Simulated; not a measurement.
# GeSe (Fm-3m): notebook

Aim: see how the results for GeSe move with the level of theory and the settings. Levels: PBE+D4, PBEsol+D3(BJ), PBEsol+D4, RPBE+D3(BJ). Tasks: relaxation of cell and atoms.

All numbers are computed with an electronic-structure code; they aren't measurements. Logs are shortened: lines on timing, memory, paths and dates and some standing lists are left out, and cuts for length are marked.

### 1 The structure

The structure is cubic, space group Fm-3m (No. 225). Conventional cell: a = 5.617 Å, b = 5.617 Å, c = 5.617 Å, α = 90.00°, β = 90.00°, γ = 90.00°. Se (site symmetry m-3m) is surrounded by 6 Ge at 2.81 Å. Ge (site symmetry m-3m) is surrounded by 6 Se at 2.81 Å.

Measurements of this composition are mostly on another form, of space group No. 62.

### 2 Relaxation of cell and atoms, PBE+D4

input.yaml reads:

```yaml
crystal:
  lattice:
    - [0.0, 2.8084536552, 2.8084536552]
    - [2.8084536552, 0.0, 2.8084536552]
    - [2.8084536552, 2.8084536552, 0.0]
  atoms:
    - { symbol: Se, position: [0.5, 0.5, 0.5] }
    - { symbol: Ge, position: [0.0, 0.0, 0.0] }
hamiltonian:
  xc: pbe
  pseudopotentials: { kind: paw }
  dispersion: d4
kpoints:
  mp_grid: { grid: [8, 8, 8] }
scf:
  occupations: { method: fermi_dirac, width: 0.05 }
output:
  forces: true
  stress: true
  eigenvalues: true
relax:
  f_tol: 0.01
  max_steps: 40
  cell: { stress_tol: 0.05 }
```

Potentials or basis: built-in PAW.

Launch:

```console
> dft run input.yaml --threads 2 --pin off --max-ram 5632MiB --backend cpu --events-out ev --progress --plain --runs-dir out
```

Log:

```text
Warning: RAYON_NUM_THREADS=2 ignored (pool sized by the plan → 2); use --threads N
Engine: dft, aarch64-unknown-linux-gnu
Pseudopotentials: kind: paw
Pseudopotential: Se, paw, valence charge 16, recommended cutoff 420 eV (normal), Se.paw
Pseudopotential: Ge, paw, valence charge 14, recommended cutoff 420 eV (normal), Ge.paw
Functional definition: PBE
  parameter kappa = 0.804
  parameter beta = 0.06672455060314922
  exchange = pbe_x(kappa = kappa, mu = beta*pi^2/3)
  correlation = pbe_c(beta = beta)
Crystal: 2 atoms, lattice volume = 44.303 Å³
Basis set: ecut = 420 eV, 893 PW (Γ), exchange–correlation on 54×54×54 points (8 copies of the dense FFT grid, shifted against one another)
Bands: 19, of which v1, the nominal top of the filled ones, is band 15 counted from 1 (14 counted from 0)
Symmetry: 48 space group operations
Space group: Fm-3m (ITA 225), of the structure as read, at distance tolerance 3.5e-5 Å
k-points: 29 of 512
Non-local potential: Se, projectors of the file, l = 0: 2, l = 1: 2, l = 2: 3, l = 3: 1
Non-local potential: Ge, projectors of the file, l = 0: 2, l = 1: 2, l = 2: 3, l = 3: 1
PAW form: soft (Blöchl's): semilocal exchange-correlation on the pseudo side does not see the compensation charge
PAW one-centre angular grid: Se, 590 points (default); XC on 64 Gauss nodes
PAW one-centre angular grid: Ge, 590 points (default); XC on 64 Gauss nodes
Initial density: superposition of atomic densities (neutral atoms: chi_scale 0, normalization atom), corrected by the library's trained network
Initial wavefunctions: pseudopotential atomic-orbital guess
Functional: x = pbe(κ = 0.804, μ = 0.2195149727645171), c = pbe(β = 0.06672455060314922)
SCF iter   1: F=—  HF=-9765.252094 eV  |F-HF|=—  |Δ(HF+E_count)|=         —  Δρ=1.84e-3  dr2=2.31e-3  ethr=1.77e-3  ⟨swp⟩=5.7  Hψ=2485  notcnv=0
preconditioner: auto → none  [insulator: Δε(μ)=0.129 eV  Ē_g=10.141 eV  σ=0.050 eV  W_gap=0.57  n_scr=14 (ndim 8)  ℏωp=17.6 eV  f_vac=0.007  D(μ)=0.11/eV (n_scr^D=0)  ε∞_Penn≈4.0]
SCF iter   2: F=—  HF=-9765.251372 eV  |F-HF|=—  |Δ(HF+E_count)|=   7.22e-4  Δρ=9.22e-4  dr2=5.19e-4  ethr=7.69e-6  ⟨swp⟩=2.7  Hψ=1253  notcnv=0
SCF iter   3: F=—  HF=-9765.251321 eV  |F-HF|=—  |Δ(HF+E_count)|=   5.09e-5  Δρ=3.39e-4  dr2=5.09e-5  ethr=1.73e-6  ⟨swp⟩=2.0  Hψ=848  notcnv=0
SCF iter   4: F=—  HF=-9765.251305 eV  |F-HF|=—  |Δ(HF+E_count)|=   1.57e-5  Δρ=8.79e-5  dr2=2.81e-6  ethr=1.70e-7  ⟨swp⟩=2.0  Hψ=850  notcnv=0
iter 5 did not close the SCF: its close was put off for the readings that it lacked (scf_convergence_deferred on its scf_iter line)
SCF iter   5: F=-9765.251305 eV  HF=-9765.251305 eV  |F-HF|=1.49e-7  |Δ(HF+E_count)|=   4.55e-7  Δρ=2.19e-5  dr2=8.83e-8  ethr=9.37e-9  ⟨swp⟩=2.0  Hψ=987  notcnv=0
SCF iter   6: F=-9765.251305 eV  HF=-9765.251305 eV  |F-HF|=2.31e-8  |Δ(HF+E_count)|=   1.80e-7  Δρ=6.52e-6  dr2=8.91e-9  ethr=2.94e-10  ⟨swp⟩=2.1  Hψ=1944  notcnv=0
WARN: dispersion: an atom stands within reach of a switch of its C6 between two reference coordination numbers of its element: through that C6 alone, e_disp changes by 0.025 eV or more while the distances to its neighbours run over a stretch of 0.05 Å that contains this geometry (sites counted from 0 in the run's list of atoms or, in a supercell that it derives, in that cell's: here a list of 2) — site 1 (Ge): coordination number 3.564 (about 3.20 to 3.93 with every neighbour 0.05 Å farther or nearer), switch near 3.251 between the references 3.718 (weight 0.97) and 2.784 (weight 0.03), e_disp changing by some 0.05 eV. This is how the published method behaves, and the energy and the forces stay consistent. Where you compare this geometry's total energy with another's, compare their components.e_disp too, and, where the geometries are yours to choose, keep both on one side of the switch, which a site's coordination number tells: a relaxation that ends in reach of it can search the other side under relax.adjacent_minimum: search, except where no move that the cell, the constraints and the symmetry allow carries the atom there
SCF 1 converged in 6 iterations: F = -9765.251305 eV  dr2 = 8.91e-9
relax step   1: F+E_penalty+E_count = -9765.25130496 eV  Δ(F+E_penalty+E_count) = +0.000e0 eV  max|allowed force component| = 5.547e-31 eV/Å  Δτ_max = 0.0000 Å  P = -0.542 GPa  Ω = 44.303 Å³  (6 SCF iters, dr2 threshold 1.00e-7 eV, accepted)
Crystal: 2 atoms, lattice volume = 43.682 Å³
Basis set: ecut = 420 eV, 869 PW (Γ), exchange–correlation on 54×54×54 points (8 copies of the dense FFT grid, shifted against one another)
Initial density: handed on by an earlier stage of this run
Initial wavefunctions: those handed on with the density
iter 1 solved again at ethr=1.39e-6 eV; its pass at ethr=3.10e-3 eV (dr2=4.16e-4 eV) is discarded
SCF iter   1: F=—  HF=-9765.252818 eV  |F-HF|=—  |Δ(HF+E_count)|=         —  Δρ=6.86e-4  dr2=4.15e-4  ethr=1.39e-6  ⟨swp⟩=2.0  Hψ=2986  notcnv=0
preconditioner: auto → none  [insulator: Δε(μ)=0.187 eV  Ē_g=10.205 eV  σ=0.050 eV  W_gap=0.73  n_scr=14 (ndim 8)  ℏωp=17.8 eV  f_vac=0.007  D(μ)=0.07/eV (n_scr^D=0)  ε∞_Penn≈4.0]
[... 28 lines left out ...]
SCF iter   2: F=—  HF=-9765.252654 eV  |F-HF|=—  |Δ(HF+E_count)|=   4.87e-6  Δρ=5.86e-6  dr2=6.04e-9  ethr=1.59e-11  ⟨swp⟩=2.5  Hψ=1041  notcnv=0
SCF iter   3: F=—  HF=-9765.252654 eV  |F-HF|=—  |Δ(HF+E_count)|=   4.18e-9  Δρ=1.41e-6  dr2=2.24e-10  ethr=1.59e-11  ⟨swp⟩=2.0  Hψ=837  notcnv=0
iter 4 did not close the SCF: its close was put off for the readings that it lacked (scf_convergence_deferred on its scf_iter line)
SCF iter   4: F=-9765.252654 eV  HF=-9765.252654 eV  |F-HF|=1.82e-12  |Δ(HF+E_count)|=  4.29e-10  Δρ=2.88e-7  dr2=1.44e-11  ethr=1.00e-12  ⟨swp⟩=2.0  Hψ=841  notcnv=0
iter 5 did not close the SCF: its close was put off for the readings that it lacked (scf_convergence_deferred on its scf_iter line)
SCF iter   5: F=-9765.252654 eV  HF=-9765.252654 eV  |F-HF|=1.82e-12  |Δ(HF+E_count)|=  3.64e-12  Δρ=4.26e-8  dr2=6.34e-13  ethr=1.00e-12  ⟨swp⟩=1.0  Hψ=551  notcnv=0
iter 6 did not close the SCF: its close was put off for the readings that it lacked (scf_convergence_deferred on its scf_iter line)
SCF iter   6: F=-9765.252654 eV  HF=-9765.252654 eV  |F-HF|=1.82e-12  |Δ(HF+E_count)|=    0.00e0  Δρ=6.24e-9  dr2=1.10e-14  ethr=1.00e-12  ⟨swp⟩=1.0  Hψ=551  notcnv=0
iter 7 did not close the SCF: its close was put off for the readings that it lacked (scf_convergence_deferred on its scf_iter line)
SCF iter   7: F=-9765.252654 eV  HF=-9765.252654 eV  |F-HF|=3.64e-12  |Δ(HF+E_count)|=  1.82e-12  Δρ=7.67e-10  dr2=3.17e-16  ethr=1.00e-12  ⟨swp⟩=1.0  Hψ=551  notcnv=0
SCF iter   8: F=-9765.252654 eV  HF=-9765.252654 eV  |F-HF|=1.82e-12  |Δ(HF+E_count)|=  1.82e-12  Δρ=2.46e-10  dr2=3.48e-17  ethr=1.00e-12  ⟨swp⟩=2.0  Hψ=1619  notcnv=0
WARN: dispersion: an atom stands within reach of a switch of its C6 between two reference coordination numbers of its element: through that C6 alone, e_disp changes by 0.025 eV or more while the distances to its neighbours run over a stretch of 0.05 Å that contains this geometry (sites counted from 0 in the run's list of atoms or, in a supercell that it derives, in that cell's: here a list of 2) — site 1 (Ge): coordination number 3.673 (about 3.32 to 4.03 with every neighbour 0.05 Å farther or nearer), switch near 3.251 between the references 3.718 (weight 0.99) and 2.784 (weight 0.01), e_disp changing by some 0.03 eV. This is how the published method behaves, and the energy and the forces stay consistent. Where you compare this geometry's total energy with another's, compare their components.e_disp too, and, where the geometries are yours to choose, keep both on one side of the switch, which a site's coordination number tells: a relaxation that ends in reach of it can search the other side under relax.adjacent_minimum: search, except where no move that the cell, the constraints and the symmetry allow carries the atom there
SCF 4 converged in 8 iterations: F = -9765.252654 eV  dr2 = 3.48e-17
relax step   4: F+E_penalty+E_count = -9765.25265381 eV  Δ(F+E_penalty+E_count) = +7.537e-5 eV  max|allowed force component| = 2.517e-31 eV/Å  Δτ_max = 0.0000 Å  P = +0.034 GPa  Ω = 43.586 Å³  stress off target by 3.38e-2 GPa  SCF on the basis re-selected at this cell (its energy is not comparable with the rows above)  (8 SCF iters)
basis re-selected at this cell: Δ(F+E_penalty+E_count) = +7.537e-5 eV, ΔP = +0.001 GPa vs the last step (what re-selecting the basis moved, of the pressure what is left beyond the Pulay correction that the steps carried, after the strain that the cell walked since its last selection, with what the two solves' SCF thresholds leave and, on support functions, any second-order correction that the steps lacked; it is no measure of the basis error at this ecutwfc). This SCF's stress stands 3.38e-2 GPa from its target on what of the cell is left free (relax.cell.stress_tol is 5.00e-2 GPa) and its largest allowed force component is 2.52e-31 eV/Å (relax.f_tol is 1.00e-2 eV/Å): within both
SCF converged after 8 iterations
Free energy (F): -9765.252654 eV
Harris-Foulkes:  -9765.252654 eV  (|F-HF|=1.82e-12)
Internal energy: -9765.252047 eV  (E = F + TS)
E sigma→0 (E₀):  -9765.252350 eV
Entropy (-TS):   -0.000607 eV (-0.304 meV/atom)
Fermi energy:    10.059421 eV
--- Per-component energies (eV) ---
  E_band       = -497.621800
  E_kinetic    = 227.907612
  E_local      = -4512.591828  (includes V_loc(G=0)·N_el)
  E_nonlocal   = -182.028023
  E_hartree    = 2107.679026
  E_xc         = -179.869731
  E_vxc        = -162.676033  (∫ρ·V_xc dr)
  E_paw        = -3925.524084  (= ΣΔE_a)
  E_vpaw       = -83.591311  (= ΣTr[D̂ρ^β])
  E_aug_tail   = -0.000270  (compensation charges beyond the density's cutoff)
  E_ewald      = -3300.049185
  E_disp       = -0.775564  (pairwise vdW)
  E_smearing   = -0.000607  (= −TS)
  E_closure    = -0.000000  (closes the sum)
  Σ components = -9765.252654   (vs F -9765.252654, Δ=0.00e0)
--- Forces (eV/Å), atoms counted from 1 ---
  atom   1  Se     0.00000000     0.00000000    -0.00000000
  atom   2  Ge    -0.00000000     0.00000000     0.00000000
  max |Σ_I F_I| component: 4.17e-31 eV/Å
--- Stress (GPa, compression-positive) ---
        0.033795      -0.000000      -0.000000
       -0.000000       0.033795      -0.000000
       -0.000000      -0.000000       0.033795
  P = ⅓ Tr σ = 0.0338 GPa (0.338 kbar)
--- Band table (eV; the first three rows and the last of 29) ---
  k-point 0: bands = ["-38.1785", "-38.1785", "-38.1767", "-38.1767", "-38.1767", "-15.2192", "-15.2192", "-15.2168", "-15.2168", "-15.2168", "-5.1170", "4.5228", "7.5686", "7.5686", "7.5686", "14.0723", "14.0723", "14.0723", "15.8979"]
  k-point 1: bands = ["-38.1785", "-38.1785", "-38.1767", "-38.1767", "-38.1767", "-15.2196", "-15.2196", "-15.2166", "-15.2161", "-15.2161", "-4.9591", "3.7313", "7.5773", "7.5773", "8.0908", "13.2460", "13.2460", "13.3016", "15.9194"]
  k-point 2: bands = ["-38.1785", "-38.1785", "-38.1767", "-38.1766", "-38.1766", "-15.2208", "-15.2208", "-15.2162", "-15.2143", "-15.2143", "-4.5158", "2.2602", "7.6287", "7.6287", "8.8437", "11.9345", "11.9345", "12.0163", "16.4653"]
  k-point 28: bands = ["-38.1786", "-38.1784", "-38.1766", "-38.1766", "-38.1763", "-15.2270", "-15.2190", "-15.2145", "-15.2145", "-15.2092", "-3.1542", "1.5221", "4.3210", "4.3210", "8.9998", "11.0614", "15.5061", "15.5061", "17.2332"]
--- Relaxed structure (3 steps of the walk, 3 accepted, 1 SCFs on fresh bases) ---
  F+E_penalty+E_count = -9765.25265381 eV   max|allowed force component| = 2.517e-31 eV/Å   (the final SCF, on the basis selected at the relaxed cell)
  cell:  # Å, volume = 43.5861 Å³
    - [1.210150857812702e-34, 2.7932255867425955, 2.7932255867425955]
    - [2.7932255867425955, -1.209771665334616e-34, 2.7932255867425955]
    - [2.7932255867425955, 2.7932255867425955, -7.00575735275335e-34]
  atoms:
    - { symbol: Se, position: [0.5, 0.5, 0.5] }
    - { symbol: Ge, position: [-3.928843055424709e-36, 2.8573404039443788e-36, 5.000345706903252e-36] }
```

Run time: 3.9 s. Hardware: 2 threads of Arm Neoverse V2, shared host; peak memory 0.33 GiB.

What came out:

- Free energy: -9765.2527 eV
- Relaxed volume: 21.79 Å³/atom
- Relaxed cell: a = 3.950 Å, b = 3.950 Å, c = 3.950 Å, α = 60.00°, β = 60.00°, γ = 60.00°
- Space group after relaxing (to 0.05 Å): Fm-3m (No. 225)
- Energy gained by relaxing: 0.7 meV/atom
- Ionic steps: 4
- Pressure after relaxing: 0.0 GPa
- Band gap on the k mesh: 0.19 eV, direct

Step by step:
```
step  energy change (eV)  largest force (eV/Å)  volume (Å³)
   1              0.0000                0.0000        44.30
   2             -0.0014                0.0000        43.68
   3             -0.0014                0.0000        43.59
   4             -0.0013                0.0000        43.59
```

Final structure:
```
CELL_PARAMETERS angstrom
0.00000 2.79323 2.79323
2.79323 0.00000 2.79323
2.79323 2.79323 0.00000
ATOMIC_POSITIONS crystal
Se 0.50000 0.50000 0.50000
Ge 0.00000 0.00000 0.00000
```

Levels at points of the mesh, in eV from the valence-band top:
```tsv
k point	band 13	band 14	band 15	band 16	band 17	band 18
(0.00, 0.00, 0.00)	-2.39	-2.39	-2.39	4.11	4.11	4.11
(0.00, 0.00, -0.50)	-2.15	-2.15	0.00	0.19	0.58	0.58
(0.00, -0.50, -0.50)	-6.55	-4.29	-4.29	2.72	5.70	5.70
```

Caveat: the plane-wave basis is chosen anew once the cell has moved, so the energies of steps on either side of that aren't comparable. A k mesh can miss the band edges.

### 3 Relaxation of cell and atoms, PBEsol+D3(BJ)

Edit input.yaml of step 2 so:

```diff
@@ -9,5 +9,5 @@
 hamiltonian:
-  xc: pbe
+  xc: pbesol
   pseudopotentials: { kind: paw }
-  dispersion: d4
+  dispersion: d3bj
 kpoints:
```

Potentials or basis: built-in PAW.

Launch:

```console
> dft run input.yaml --threads 2 --pin off --max-ram 5632MiB --backend cpu --events-out ev --progress --plain --runs-dir out
```

Log:

```text
Warning: RAYON_NUM_THREADS=2 ignored (pool sized by the plan → 2); use --threads N
[... 4 set-up lines as earlier in the session ...]
Functional definition: PBEsol
  exchange = pbesol_x
  correlation = pbesol_c
Crystal: 2 atoms, lattice volume = 44.303 Å³
Basis set: ecut = 420 eV, 893 PW (Γ), exchange–correlation on 54×54×54 points (8 copies of the dense FFT grid, shifted against one another)
Bands: 19, of which v1, the nominal top of the filled ones, is band 15 counted from 1 (14 counted from 0)
[... 2 set-up lines as earlier in the session ...]
k-points: 29 of 512
[... 3 set-up lines as earlier in the session ...]
PAW frozen core: Se, regenerated for the run's functional, and the local potential with it (the file was generated under x = pbe(κ = 0.804, μ = 0.2195149727645171), c = pbe(β = 0.06672455060314922))
[... 81 lines left out ...]
  E_nonlocal   = -176.994532
  E_hartree    = 2072.278988
  E_xc         = -178.989193
  E_vxc        = -163.520108  (∫ρ·V_xc dr)
  E_paw        = -3841.557758  (= ΣΔE_a)
  E_vpaw       = -85.501887  (= ΣTr[D̂ρ^β])
  E_aug_tail   = -0.000267  (compensation charges beyond the density's cutoff)
  E_ewald      = -3354.511504
  E_disp       = -0.656618  (pairwise vdW)
  E_core_change = 1.926387  (= ΣΔE_core)
  E_smearing   = -0.000154  (= −TS)
  E_closure    = 0.000000  (closes the sum)
  Σ components = -9678.831735   (vs F -9678.831735, Δ=0.00e0)
--- Forces (eV/Å), atoms counted from 1 ---
  atom   1  Se    -0.00000000     0.00000000    -0.00000000
  atom   2  Ge    -0.00000000     0.00000000     0.00000000
  max |Σ_I F_I| component: 7.36e-30 eV/Å
--- Stress (GPa, compression-positive) ---
       -0.017376       0.000000      -0.000000
        0.000000      -0.017376      -0.000000
       -0.000000      -0.000000      -0.017376
  P = ⅓ Tr σ = -0.0174 GPa (-0.174 kbar)
--- Band table (eV; the first three rows and the last of 29) ---
  k-point 0: bands = ["-37.7150", "-37.7150", "-37.7127", "-37.7127", "-37.7127", "-14.5420", "-14.5420", "-14.5373", "-14.5373", "-14.5373", "-4.9010", "5.3888", "8.0867", "8.0867", "8.0867", "14.8647", "14.8647", "14.8647", "16.3807"]
  k-point 1: bands = ["-37.7150", "-37.7150", "-37.7127", "-37.7127", "-37.7127", "-14.5424", "-14.5424", "-14.5372", "-14.5366", "-14.5366", "-4.7308", "4.4457", "8.0918", "8.0918", "8.7232", "13.9559", "13.9559", "14.0369", "16.4067"]
  k-point 2: bands = ["-37.7150", "-37.7150", "-37.7127", "-37.7126", "-37.7126", "-14.5439", "-14.5439", "-14.5367", "-14.5344", "-14.5344", "-4.2499", "2.7972", "8.1375", "8.1375", "9.5373", "12.5592", "12.5592", "12.7159", "16.9890"]
  k-point 28: bands = ["-37.7151", "-37.7149", "-37.7125", "-37.7125", "-37.7121", "-14.5523", "-14.5418", "-14.5346", "-14.5346", "-14.5279", "-2.7142", "1.9808", "4.5883", "4.5883", "9.6644", "11.6977", "16.1859", "16.1859", "18.0426"]
--- Relaxed structure (4 steps of the walk, 4 accepted, 1 SCFs on fresh bases) ---
  F+E_penalty+E_count = -9678.83173499 eV   max|allowed force component| = 9.203e-31 eV/Å   (the final SCF, on the basis selected at the relaxed cell)
  cell:  # Å, volume = 41.4975 Å³
    - [-1.6305190505265886e-33, 2.7478760496358103, 2.7478760496358103]
    - [2.74787604963581, -1.5158731797864378e-33, 2.7478760496358103]
    - [2.74787604963581, 2.7478760496358103, -2.038148813158236e-34]
  atoms:
    - { symbol: Se, position: [0.5, 0.49999999999999994, 0.5] }
    - { symbol: Ge, position: [-2.2858723231572024e-35, 1.0000691413813586e-35, 2.1430053029599487e-35] }
```

It took 4.6 s on 2 threads of Arm Neoverse V2, shared host; peak memory 0.33 GiB.

Results:

```
Free energy                            : -9678.8317 eV
Relaxed volume                         : 20.75 Å³/atom
Relaxed cell                           : a = 3.886 Å, b = 3.886 Å, c = 3.886 Å, α = 60.00°, β = 60.00°, γ = 60.00°
Space group after relaxing (to 0.05 Å) : Fm-3m (No. 225)
Energy gained by relaxing              : 19.1 meV/atom
Ionic steps                            : 5
Pressure after relaxing                : 0.0 GPa
Band gap on the k mesh                 : 0.43 eV, direct
```

The path:
```
step  energy change (eV)  largest force (eV/Å)  volume (Å³)
   1              0.0000                0.0000        44.30
   2             -0.0219                0.0000        39.78
   3             -0.0384                0.0000        41.69
   4             -0.0386                0.0000        41.50
   5             -0.0383                0.0000        41.50
```

Final structure:
```xyz
2
Lattice="0.0000 2.7479 2.7479 2.7479 0.0000 2.7479 2.7479 2.7479 0.0000" Properties=species:S:1:pos:R:3 pbc="T T T"
Se    2.7479    2.7479    2.7479
Ge    0.0000    0.0000    0.0000
```

Caveat: the plane-wave basis is chosen anew once the cell has moved, so the energies of steps on either side of that aren't comparable; the PAW data sets come from PBE, with cores solved anew for the run's functional, which leaves a small shift of forces and pressure. A k mesh can miss the band edges.

(Continued in part 2 of 2.)
